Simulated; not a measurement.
CrSBr:

```
Br Cr S
1.0
     3.54046    0.00000    0.00000
     0.00000    4.75547    0.00000
     0.00000    0.00000    8.39404
Br Cr S
2 2 2
Cartesian
  1.7702 2.3777 2.8040
  0.0000 0.0000 5.5901
  0.0000 2.3777 1.0178
  1.7702 0.0000 7.3762
  0.0000 0.0000 0.5918
  1.7702 2.3777 7.8023
```

The cell is a database's computed one.

* Program: an electronic-structure code
* Task: relaxation of cell and atoms
* Functional: PBE
* Dispersion: D4
* Potentials or basis: built-in PAW
* Cutoff: 420 eV (not typed: the program's choice for these potentials)
* k mesh: 8 × 6 × 3
* Occupations: fermi-dirac, width 0.05 eV
* Spin: collinear spin, ferromagnetic start
* Starting moments: [0.0, 0.0, 3.0, 3.0, 0.0, 0.0] μB

At the start: volume 23.55 Å³/atom.

Task: Where does the relaxation end?

Result: It ends after 7 steps and the volume is 21.83 Å³/atom (-7.3 %); space group Pmmn (No. 59, to 0.05 Å); moment 6.00 μB per cell.

Step by step:
```tsv
step	energy change (eV)	largest force (eV/Å)	volume (Å³)
1	0.0000	0.1459	141.33
2	-0.0403	0.1195	133.24
3	-0.0505	0.0598	132.08
4	-0.0528	0.0207	131.32
5	-0.0533	0.0052	131.06
6	-0.0533	0.0003	130.96
7	-0.0519	0.0007	130.96
```

Final structure:
```
Br Cr S
1.0
     3.50496    0.00000    0.00000
     0.00000    4.68569    0.00000
     0.00000    0.00000    7.97394
Br Cr S
2 2 2
Direct
  0.50000 0.50000 0.35092
  0.00000 0.00000 0.64908
  0.00000 0.50000 0.12727
  0.50000 0.00000 0.87273
  0.00000 0.00000 0.07331
  0.50000 0.50000 0.92669
```

Caveat: the plane-wave basis is chosen anew once the cell has moved, so the energies of steps on either side of that aren't comparable; only a ferromagnetic start was run, and an antiferromagnetic order may lie lower in energy.

The PBE+D4 cell relaxation behind this (6 atoms in its input) took 66 s on 2 threads of Intel Xeon Platinum 8488C (Sapphire Rapids), with a peak memory of 0.71 GiB. Launch command: `dft run input.yaml --threads 2 --pin off --max-ram 5632MiB --backend cpu --events-out ev --progress --plain --runs-dir out`. The host was shared, and the program was a development build.
